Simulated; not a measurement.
# Li₆WO₆: Field gradients at the nuclei

The cell is a computed structure from the Materials Project (it need not be an observed phase), atoms as given.

```
Li W O
1.0
     2.83874    1.63895    4.51499
    -2.83874    1.63895    4.51499
     0.00000   -3.27789    4.51499
Li W O
6 1 6
Direct
  0.91525 0.27929 0.48891
  0.51109 0.08475 0.72071
  0.72071 0.51109 0.08475
  0.27929 0.48891 0.91525
  0.48891 0.91525 0.27929
  0.08475 0.72071 0.51109
  0.00000 0.00000 0.00000
  0.79630 0.09962 0.35123
  0.64877 0.20370 0.90038
  0.90038 0.64877 0.20370
  0.09962 0.35123 0.79630
  0.35123 0.79630 0.09962
  0.20370 0.90038 0.64877
```

Sites (sets of like atoms) are named by element and the number of their first atom in this list.

All values are calculated (DFT, PBE, plane waves and PAW, scalar-relativistic, 420 eV cutoff, Γ-centred 4×4×4 k-points, Fermi–Dirac smearing 0.02 eV), not measured.

V_zz is the principal component of the electric field gradient with the largest magnitude, η = (V_xx − V_yy)/V_zz and C_Q = eQV_zz/h. Directions are in the Cartesian axes of the cell vectors above, for the atom listed; none is given where the gradient is under 0.02 or η is above 0.95.

Problem. Which values are expected at the nuclei?

Solution. 

```
site  first atom                                  first shell  V_zz (10²¹ V/m²)     η  direction of V_zz (x, y, z)
  Li           1  4 O at 1.89–2.03 Å; also 2 O at 2.63–3.35 Å             -0.19  0.55              -0.64 0.68 0.36
   W           7                                6 O at 1.93 Å              0.69  0.00               0.00 0.00 1.00
   O           8           4 Li at 1.89–2.03 Å, 1 W at 1.93 Å             -1.14  0.52               0.37 0.52 0.77
```

An axis of threefold or higher order runs through W, so V_zz lies along it and η is zero.

Without spin–orbit coupling the gradients at and beside W can be off by some per cent, at some sites by more. With these PAW files V_zz is typically within 2 to 3 % of all-electron values, but misses above 10 % occur on Li.

Run time: the run behind this (13 atoms in its input) took 11 s of wall time on one thread of Intel Xeon Platinum 8375C (Ice Lake). Command: `dft run input.yaml --threads 1 --pin off --max-ram 2560MiB --backend cpu --events-out ev --progress --plain --runs-dir out`. The host was shared with other jobs. The program was a development build.
